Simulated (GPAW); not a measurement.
Runs of GPAW 26.7.0 on ZrS2. It takes space group P-3m1 (No. 164, trigonal). Conventional cell: a = 3.691 Å, b = 3.691 Å, c = 6.041 Å, α = 90.00°, β = 90.00°, γ = 120.00°. Zr (site symmetry -3m) has 6 S at 2.57 Å as nearest neighbours. S (site symmetry 3m) has 3 Zr at 2.57 Å as nearest neighbours. The cell is a database's computed one.

```csv
task,level,potentials or basis,cell,k mesh,cutoff (eV),smearing,optimizer,fmax,max steps,band path,band points,gap on the mesh (eV),pressure (GPa),relaxed volume (Å³/atom),largest force (eV/Å)
relaxation of cell and atoms,PBEsol+D4,"PAW data sets generated in the run's folder for this functional, pw",relaxed,6 × 6 × 3,600,fermi-dirac 0.05 eV,FIRE,0.01 eV/Å,100,-,-,(d),0.1,21.22,-
single point,PBEsol,"PAW data sets generated in the run's folder for this functional, pw",as given,8 × 8 × 5,600,gaussian 0.05 eV,-,-,-,-,-,0.98,-2.8,-,0.17
band structure,LDA,"PAW data sets generated in the run's folder for this functional, pw",as given,6 × 6 × 3,600,fermi-dirac 0.05 eV,-,-,-,"GMKGALHA,LM,KH",80,(b),-4.9,-,(a)
one-shot levels of the hybrid HSE06,LDA,"the program's PAW data sets (release 1.2.1) made for this functional, pw",as given,5 × 5 × 3,500,fermi-dirac 0.05 eV,-,-,-,-,-,1.04,-5.0,-,0.36
relaxation of cell and atoms,PBEsol,"PAW data sets generated in the run's folder for this functional, pw",relaxed to 5 GPa,8 × 8 × 5,600,fermi-dirac 0.05 eV,LBFGS,0.01 eV/Å,40,-,-,0.15,5.0,-,-
relaxation of cell and atoms,LDA,"the program's PAW data sets (release 1.2.1) made for this functional, pw",relaxed,8 × 8 × 5,600,fermi-dirac 0.05 eV,LBFGS,0.02 eV/Å,60,-,-,0.50,0.0,(c),0.01
band structure,LDA,"the program's PAW data sets (release 1.2.1) made for this functional, pw",as given,8 × 8 × 5,600,fermi-dirac 0.05 eV,-,-,-,"GMKGALHA,LM,KH",100,0.94,-5.0,-,0.34
relaxation of cell and atoms,revPBE+D3(BJ),"the program's PAW data sets (release 1.2.1) made for this functional, pw",relaxed,6 × 6 × 3,600,fermi-dirac 0.05 eV,LBFGS,0.05 eV/Å,100,-,-,0.56,-0.1,20.95,0.01
band structure,PBEsol,"PAW data sets generated in the run's folder for this functional, pw",as given,8 × 8 × 5,600,fermi-dirac 0.05 eV,-,-,-,"GMKGALHA,LM,KH",100,0.98,-2.8,-,0.17
```

Alike in all rows: no spin polarisation.

**Question.** Estimate the missing entries.

**Answer.** (a) 0.35; (b) 1.01; (c) 20.97; (d) 0.60.

Caveats: an odd mesh through Γ misses points on the zone boundary, where band edges often lie (some runs); the real-space grid changes only in steps as the cell moves (some runs); this functional lacks dispersion, which binds the layers, so the pressure and a relaxed spacing across them are unreliable (some runs); the mesh misses the band edges, which the band path finds closer together (some runs); the cutoff is short for stress and forces, so pressures can be off by a GPa or more (some runs); energy and the plain gap are those of the semilocal run (some runs); the hybrids' values are one shot on its orbitals and mesh (some runs).

A k mesh can miss the band edges, and the runs leave out spin-orbit coupling on Zr.

Runs at the PBE level aren't shown here.

Time and hardware: 9 timed runs behind this (inputs of 3 atoms) took 45 s to 11 min of wall time each (median 2.3 min), on one thread of Arm Neoverse V1 or Arm Neoverse V2. Of these: PBEsol single point, 45 s; LDA band structure (2 runs), 68 s to 1.7 min each; PBEsol band structure, 1.8 min; PBEsol cell relaxation, 5 min; LDA cell relaxation, 5.4 min; PBEsol+D4 cell relaxation, 11 min. This isn't a like-for-like benchmark. The hosts were shared, so the times are rough.
